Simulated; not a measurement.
An input (plane waves, PAW) for Fe₂C that has something wrong with it:

```yaml
crystal:
  lattice:
    - [2.23192895, 0.0, 0.0]
    - [0.0, 2.54988311, 0.0]
    - [0.0, 0.0, 1.47916266]
  atoms:
    - { symbol: Fe, position: [0.2493934442, 0.6583803268, 0.0], spin: 2.5 }
    - { symbol: Fe, position: [0.7506065558, 0.3416196732, 0.0], spin: 2.5 }
    - { symbol: Fe, position: [0.2506065558, 0.1583803268, 0.5], spin: 2.5 }
    - { symbol: Fe, position: [0.7493934442, 0.8416196732, 0.5], spin: 2.5 }
    - { symbol: C, position: [0.0, 0.0, 0.0] }
    - { symbol: C, position: [0.5, 0.5, 0.5] }
basis:
  ecutwfc: 500
  ecutrho_ratio: 4
kpoints:
  mp_grid: { grid: [8, 6, 10] }
hamiltonian:
  xc: r2scan
scf:
  occupations: { method: gaussian, width: 0.05 }
  max_iter: 60
output:
  forces: true
  stress: true
magnetization:
  spin_polarized: true
```

Launched as:
```sh
dft run input.yaml --threads 4 --pin off --max-ram 7168MiB --backend cpu --events-out ev --progress --plain --runs-dir out
```

Problem. What is wrong with it?

Solution. A lattice far too small. Against the sound input: crystal.lattice: [[2.23192895, 0.0, 0.0], [0.0, 2.54988311, 0.0], [0.0, 0.0, 1.47916266]] (the cap on iterations is only a precaution).

What the program printed:

SCF trace (energy estimate counted from the last row):
```tsv
iteration	ΔE (eV)	density residual (eV)
1	885.323	8.55e1
2	631.490	4.42e1
3	235.627	7.64e0
4	103.685	4.62e0
5	27.842	1.10e0
6	0.380	1.50e-1
7	3.523	2.44e-2
8	2.295	1.35e-2
9	0.864	4.77e-3
10	0.197	1.96e-3
11	0.005	1.25e-4
…	…	…
15	5.0e-06	2.22e-8
16	0.000	4.25e-9
17	0.000	2.98e-10
18	0.000	6.48e-11
```

```
SCF 1 converged in 18 iterations: F = -17847.667269 eV  dr2 = 6.48e-11
SCF converged after 18 iterations
Magnetization:  0.0000 μB (36.0000 up, 36.0000 down)
Absolute magnetization: 0.0000 μB (∫|ρ↑−ρ↓|, with the PAW one-centre terms)
Per-site moments (μB) at R_I (Å): [(0.00000, 0.41720), (0.00000, 0.41720), (0.00000, 0.41720), (0.00000, 0.41720), (0.00000, 0.41720), (0.00000, 0.41720)]
Free energy (F): -17847.667269 eV
E sigma→0 (E₀):  -17847.667235 eV
Entropy (-TS):   -0.000067 eV (-0.011 meV/atom)
Fermi energy:    120.604478 eV
--- Forces (eV/Å), atoms counted from 1 ---
  atom   1  Fe   -47.51515856     5.90802578     0.00000000
  atom   2  Fe    47.51515856    -5.90802578     0.00000000
  atom   3  Fe    47.51515856     5.90802578     0.00000000
  atom   4  Fe   -47.51515856    -5.90802578     0.00000000
  atom   5  C      0.00000000     0.00000000     0.00000000
  atom   6  C      0.00000000     0.00000000     0.00000000
--- Stress (GPa, compression-positive) ---
    15039.465230       0.000000       0.000000
        0.000000   15266.893889       0.000000
        0.000000       0.000000   16197.696423
  P = ⅓ Tr σ = 15501.3518 GPa (155013.518 kbar)
```

The run converged all the same; its pressure of 15501 GPa shows the fault against the sound run's. Its energy lies 99673 meV/atom from the sound one. Cost: 17 s on 4 threads of Arm Neoverse V2 (shared host), peak memory 0.47 GiB. The run before the change (r²SCAN, 500 eV, 8×6×10 mesh) gave:

```tsv
run	P (GPa)	gap on the mesh (eV)	cell moment (μB)	largest force component (eV/Å)
sound	0.0	metal	7.71	0.008
spoiled	15501.4	0.09	0.00	47.515
```

The two runs also differ in their start: the sound one had the moments 2.14, 2.14, 2.14, 2.14, 0.00, 0.00 μB typed, and went on from the state of an earlier run.

The chain of runs began from a cell from COD that may be a prediction, expanded in volume.

Of that run: The run wasn't fully tested for a lower electronic state.
